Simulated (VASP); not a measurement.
# AgBr (Fm-3m) in VASP: notebook

The runs below take AgBr through single point, relaxation of the atoms, relaxation of cell and atoms, with PBE, rev-vdW-DF2, PBEsol0.

All numbers are computed with VASP 6.6.1; they aren't measurements. Logs are shortened: lines on timing, memory, paths and dates and some standing lists are left out, and cuts for length are marked.

## (1) Starting point

It takes space group Fm-3m (No. 225, cubic). The conventional cell has a = 5.740 Å, b = 5.740 Å, c = 5.740 Å, α = 90.00°, β = 90.00°, γ = 90.00°. Ag (site symmetry m-3m) is surrounded by 6 Br at 2.87 Å. Br (site symmetry m-3m) has 6 Ag at 2.87 Å as nearest neighbours.

## (2) Single point, PBE

Contents of INCAR:

```
SYSTEM = AgBr
PREC = Accurate
ENCUT = 550
EDIFF = 1E-6
ISMEAR = 0
SIGMA = 0.1
LREAL = .False.
LASPH = .True.
NELM = 80
ALGO = Fast
ISIF = 2
LWAVE = .False.
LCHARG = .True.
GGA = PE
LELF = .True.
LVHAR = .True.
```

Contents of KPOINTS:

```
regular mesh
0
Gamma
  8 8 8
  0 0 0
```

Contents of POSCAR:

```
AgBr
1.0
    0.0000000000      2.8701500000      2.8701500000
    2.8701500000      0.0000000000      2.8701500000
    2.8701500000      2.8701500000      0.0000000000
Ag Br
1 1
Direct
    0.0000000000      0.0000000000      0.0000000000
    0.5000000000      0.5000000000      0.5000000000
```

Potentials or basis: VASP PAW PBE potentials, release 64 (Ag_GW, Br_GW).

Command:

```sh
$ cat potpaw_PBE.64/Ag_GW/POTCAR potpaw_PBE.64/Br_GW/POTCAR > POTCAR
$ mpirun -np 1 vasp_std > vasp.out
```

OUTCAR:

```text
SYSTEM = AgBr
   PREC = Accurate
   ENCUT = 550
   EDIFF = 1E-6
   ISMEAR = 0
   LREAL = .False.
   LASPH = .True.
   NELM = 80
   ISIF = 2
   GGA = PE

 ion  position               nearest neighbor table
   1  0.000  0.000  0.000-   2 2.87   2 2.87   2 2.87   2 2.87   2 2.87   2 2.87
   2  0.500  0.500  0.500-   1 2.87   1 2.87   1 2.87   1 2.87   1 2.87   1 2.87

  LATTYP: Found a face centered cubic cell.
 ALAT       =     5.7403000000

  Lattice vectors:

 A1 = (   0.0000000000,   2.8701500000,   2.8701500000)
 A2 = (   2.8701500000,   0.0000000000,   2.8701500000)
 A3 = (   2.8701500000,   2.8701500000,   0.0000000000)

Analysis of symmetry for initial positions (statically):
=====================================================================
 Subroutine PRICEL returns:
 Original cell was already a primitive cell.

 Routine SETGRP: Setting up the symmetry group for a
 face centered cubic supercell.

 Subroutine GETGRP returns: Found 48 space group operations
 (whereof 48 operations were pure point group operations)
 out of a pool of 48 trial point group operations.

The static configuration has the point symmetry O_h .

Analysis of symmetry for dynamics (positions and initial velocities):
=====================================================================
 Subroutine PRICEL returns:
 Original cell was already a primitive cell.

 Routine SETGRP: Setting up the symmetry group for a
 face centered cubic supercell.

 Subroutine GETGRP returns: Found 48 space group operations
 (whereof 48 operations were pure point group operations)
 out of a pool of 48 trial point group operations.

The dynamic configuration has the point symmetry O_h .

 Subroutine INISYM returns: Found 48 space group operations
 (whereof 48 operations are pure point group operations),
 and found     1 'primitive' translations

----------------------------------------------------------------------------------------

                                     Primitive cell

  volume of cell :      47.2872

  direct lattice vectors                    reciprocal lattice vectors
     0.000000000  2.870150000  2.870150000    -0.174206923  0.174206923  0.174206923
     2.870150000  0.000000000  2.870150000     0.174206923 -0.174206923  0.174206923
     2.870150000  2.870150000  0.000000000     0.174206923  0.174206923 -0.174206923

  length of vectors
     4.059005056  4.059005056  4.059005056     0.301735242  0.301735242  0.301735242

  position of ions in fractional coordinates (direct lattice)
     0.000000000  0.000000000  0.000000000
     0.500000000  0.500000000  0.500000000

  ion indices of the primitive-cell ions
   primitive index   ion index
                 1           1
                 2           2

----------------------------------------------------------------------------------------

 KPOINTS: regular mesh

Automatic generation of k-mesh.
 Grid dimensions read from file:
 generate k-points for:    8    8    8

 Generating k-lattice:

  Cartesian coordinates                     Fractional coordinates (reciprocal lattice)
    -0.021775865  0.021775865  0.021775865     0.125000000  0.000000000  0.000000000
     0.021775865 -0.021775865  0.021775865     0.000000000  0.125000000  0.000000000
     0.021775865  0.021775865 -0.021775865     0.000000000  0.000000000  0.125000000

  Length of vectors
     0.037716905  0.037716905  0.037716905

  Shift w.r.t. Gamma in fractional coordinates (k-lattice)
     0.000000000  0.000000000  0.000000000

 Subroutine IBZKPT returns following result:
 ===========================================

 Found     29 irreducible k-points:

 Following reciprocal coordinates:
            Coordinates               Weight
  0.000000  0.000000  0.000000      1.000000
  0.125000  0.000000  0.000000      8.000000
  0.250000  0.000000  0.000000      8.000000
  0.375000  0.000000  0.000000      8.000000
  0.500000  0.000000  0.000000      4.000000
  0.125000  0.125000  0.000000      6.000000
[... 16 lines left out ...]
  0.500000  0.250000  0.125000     48.000000
 -0.375000  0.250000  0.125000     24.000000
 [... further k-points ...]
   k-points           NKPTS =     29   k-points in BZ     NKDIM =     29   number of bands    NBANDS=     13
   number of dos      NEDOS =    301   number of ions     NIONS =      2
   total plane-waves  NPLWV =  32768
   dimension x,y,z NGX =    32 NGY =   32 NGZ =   32
   dimension x,y,z NGXF=    64 NGYF=   64 NGZF=   64
   ions per type =               1   1
   NGX,Y,Z   is equivalent  to a cutoff of  13.11, 13.11, 13.11 a.u.
   NGXF,Y,Z  is equivalent  to a cutoff of  26.21, 26.21, 26.21 a.u.
 SYSTEM =  AgBr
   PREC   = accura    normal or accurate (medium, high low for compatibility)
   ISTART =      0    job   : 0-new  1-cont  2-samecut
   ICHARG =      2    charge: 1-file 2-atom 10-const
   ISPIN  =      1    spin polarized calculation?
   LNONCOLLINEAR =      F non collinear calculations
   LSORBIT =      F    spin-orbit coupling
   LASPH  =      T    aspherical Exc in radial PAW
   ENCUT  =  550.0 eV  40.42 Ry    6.36 a.u.   7.76  7.76  7.76*2*pi/ulx,y,z
   NELM   =     80;   NELMIN=  2; NELMDL= -5     # of ELM steps
   EDIFF  = 0.1E-05   stopping-criterion for ELM
   LREAL  =      F    real-space projection
   EDIFFG = 0.1E-04   stopping-criterion for IOM
   NSW    =      0    number of steps for IOM
   IBRION =     -1    ionic relax: 0-MD 1-quasi-New 2-CG
   NFREE  =      0    steps in history (QN), initial steepest desc. (CG)
   ISIF   =      2    stress and relaxation
   ISYM   =      2    0-nonsym 1-usesym 2-fastsym
   POTIM  = 0.5000    time-step for ionic-motion
   TEBEG  =    0.0;   TEEND  =   0.0 temperature during run
   PSTRESS=    0.0 pullay stress
   NELECT =      18.0000    total number of electrons
   NUPDOWN=      -1.0000    fix difference up-down
   EMIN   =  10.00;   EMAX   =-10.00  energy-range for DOS
   EFERMI =   0.00;   METHOD = LEGACY
   ISMEAR =     0;   SIGMA  =   0.10  broadening in eV -4-tet -1-fermi 0-gaus
   EFERMI_NEDOS =   21; number of points for ismear=-14 and -15
   IALGO  =     68    algorithm
   IMIX   =      4    mixing-type and parameters
     AMIX     =   0.40;   BMIX     =  1.00
     AMIX_MAG =   1.60;   BMIX_MAG =  1.00
  volume/ion in A,a.u.               =      23.64       159.55
  Fermi-wavevector in a.u.,A,eV,Ry     =   1.186454  2.242074 19.152570  1.407674
  Thomas-Fermi vector in A             =   2.322627
   LORBIT       =      0    0 simple, 1 ext, 2 COOP (PROOUT), +10 PAW based schemes
   GGA     = PE    functional components
   LHFCALC =     F    Hartree Fock is set to
   AEXX    =    0.0000 exact exchange contribution
   IVDW    =     0    specifies the selected vdW correction
   LEPSILON=     F    determine dielectric tensor
   LRPA    =     F    only Hartree local field effects (RPA)
 non-spin polarized calculation
 RMM-DIIS sequential band-by-band and
 Gauss-broadening in eV      SIGMA  =   0.10
  energy-cutoff  :      550.00
  volume of cell :       47.29
 maximum number of plane-waves:      1411
   NGX = 15   NGY = 15   NGZ = 15

 number of electron      17.9999999 magnetization

 Free energy of the ion-electron system (eV)
  ---------------------------------------------------
  ext. energy  EPLUGINS =         0.00000000
  ---------------------------------------------------
  free energy    TOTEN  =        -4.99080354 eV

  energy without entropy =       -4.99080353  energy(sigma->0) =       -4.99080353

 E-fermi :   4.0222     XC(G=0):  -9.8616

 val. band max:        3.6759340623   @ k =   0.5000   0.0000   0.0000
 cond. band min:       4.3373935254   @ k =   0.0000   0.0000   0.0000
 fundamental gap:      0.6614594631
 Fermi energy:         4.0221808939

 k-point     1 :       0.0000    0.0000    0.0000
  band No.  band energies     occupation
      1     -11.4067      2.00000
      2       0.8776      2.00000
      3       0.8776      2.00000
      4       0.8776      2.00000
      5       0.8778      2.00000
      6       0.8778      2.00000
      7       1.7420      2.00000
      8       1.7420      2.00000
      9       1.7420      2.00000
     10       4.3374      0.00001
     11      13.5871      0.00000
     12      13.5871      0.00000
     13      13.5871      0.00000

 k-point     2 :       0.1250    0.0000    0.0000
  band No.  band energies     occupation
      1     -11.3460      2.00000
      2       0.4785      2.00000
      3       0.4785      2.00000
      4       0.5241      2.00000
      5       0.9206      2.00000
      6       0.9206      2.00000
      7       1.3947      2.00000
      8       2.2106      2.00000
      9       2.2106      2.00000
     10       5.1863      0.00000
     11      12.2492      0.00000
     12      13.2200      0.00000
     13      13.2201      0.00000

 k-point     3 :       0.2500    0.0000    0.0000
  band No.  band energies     occupation
      1     -11.1930      2.00000
      2      -0.4788      2.00000
      3      -0.0366      2.00000
      4      -0.0366      2.00000
      5       1.0269      2.00000
      6       1.0269      2.00000
      7       1.3628      2.00000
      8       2.9066      2.00000
      9       2.9066      2.00000
     10       6.5447      0.00000
     11      10.8305      0.00000
     12      11.9057      0.00000
     13      11.9057      0.00000
[... 305 lines left out ...]
 k-point    23 :       0.5000    0.2500    0.1250
  band No.  band energies     occupation
      1     -10.9779      2.00000
      2      -1.0983      2.00000
      3      -0.3803      2.00000
      4      -0.1071      2.00000
      5       1.0701      2.00000
      6       1.1892      2.00000
      7       1.5066      2.00000
      8       2.1672      2.00000
      9       3.1994      2.00000
     10       7.9345      0.00000
     11       9.2524      0.00000
     12      11.2107      0.00000
     13      11.7880      0.00000

 k-point    24 :      -0.3750    0.2500    0.1250
  band No.  band energies     occupation
      1     -10.9272      2.00000
      2      -1.1664      2.00000
      3      -0.4113      2.00000
      4      -0.3809      2.00000
      5       1.1356      2.00000
      6       1.1915      2.00000
      7       1.4752      2.00000
      8       2.4750      2.00000
      9       3.0635      2.00000
     10       8.1725      0.00000
     11       8.9158      0.00000
     12      11.5031      0.00000
     13      11.5940      0.00000

 [... further k-points ...]

------------------------ aborting loop because EDIFF is reached ----------------------------------------

  FORCE on cell =-STRESS in cart. coord.  units (eV):
  Direction    XX          YY          ZZ          XY          YZ          ZX
  --------------------------------------------------------------------------------------
  -------------------------------------------------------------------------------------
  Total        0.6521452      0.6521452      0.6521452      0.0000000     -0.0000000      0.0000000
  in kB       22.0958692     22.0958692     22.0958692      0.0000000     -0.0000000      0.0000000
  external PRESSURE =      22.0958692 kB  Pullay stress =       0.0000000 kB

 VOLUME and BASIS-vectors are now :
 -----------------------------------------------------------------------------
  energy-cutoff  :      550.00
  volume of cell :       47.29
      direct lattice vectors                 reciprocal lattice vectors
     0.000000000  2.870150000  2.870150000    -0.174206923  0.174206923  0.174206923
     2.870150000  0.000000000  2.870150000     0.174206923 -0.174206923  0.174206923
     2.870150000  2.870150000  0.000000000     0.174206923  0.174206923 -0.174206923

 POSITION                                       TOTAL-FORCE (eV/Angst)
 -----------------------------------------------------------------------------------
      0.00000      0.00000      0.00000         0.000000      0.000000     -0.000000
      2.87015      2.87015      2.87015        -0.000000     -0.000000      0.000000
 -----------------------------------------------------------------------------------
    total drift:                                0.000000     -0.000000     -0.000000

  FREE ENERGIE OF THE ION-ELECTRON SYSTEM (eV)
  ---------------------------------------------------
  free  energy   TOTEN  =        -4.9908035398 eV

  energy  without entropy=       -4.9908035286  energy(sigma->0) =       -4.99080353
```

It took 14 s on 1 thread of Intel Xeon 6975P-C (Granite Rapids), shared host; peak memory 0.19 GiB.

What came out:

```yaml
Free_energy: -4.9908 eV
Pressure: 2.2 GPa
Band_gap_on_the_k_mesh: 0.66 eV, indirect (least direct gap 2.60 eV)
```

(Continued in part 2 of 2.)
